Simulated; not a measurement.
Crystal: CeNi2As2.

```
Ce As Ni
1.0
    -2.00715    2.00715    5.04639
     2.00715   -2.00715    5.04639
     2.00715    2.00715   -5.04639
Ce As Ni
1 2 2
Direct
  0.00000 0.00000 0.00000
  0.36656 0.36656 0.00000
  0.63344 0.63344 0.00000
  0.75000 0.25000 0.50000
  0.25000 0.75000 0.50000
```

The cell is a database's computed one.

Alike in all runs: program unnamed; functional r2SCAN; potentials or basis built-in PAW; cutoff 500 eV (not typed: the program's choice for these potentials); k mesh 7 × 7 × 7; occupations fermi-dirac, width 0.05 eV; hubbard terms Ce f U = 6 eV, Ni d U = 3 eV.

Starts and where they ended:

| start | free energy over the lowest (meV/atom) | net moment (μB) | site or absolute moments (μB) | gap |
| --- | --- | --- | --- | --- |
| no spin polarisation | 346.7 | - | - | none (metal or under the smearing width) |
| collinear spin, ferrimagnetic start of up to 1 μB | 0.0 | 0.98 | Ce +0.99; As -0.01; Ni -0.01 | none (metal or under the smearing width) |
| collinear spin, antiferromagnetic start of up to 1 μB | 0.0 | 0.98 | Ce +0.99; As -0.01; Ni -0.01 | none (metal or under the smearing width) |

Allowing spin polarisation gains 347 meV/atom. A still lower state may exist.

Caveats: the magnetic or orbital state may not be the lowest; spin-orbit coupling is left out, which moves the levels of the heavy elements (some runs); U without spin polarisation on a metal has little footing (some runs).

Cost: 3 timed runs behind this (r2SCAN+U single point; inputs of 5 atoms) took 4.4 to 4.6 min of wall time each, on 2 threads of Arm Neoverse V1. Launch command: `dft run input.yaml --threads 2 --pin off --max-ram 5632MiB --backend cpu --events-out ev --progress --plain --runs-dir out`. The hosts were shared, and the program was a development build.
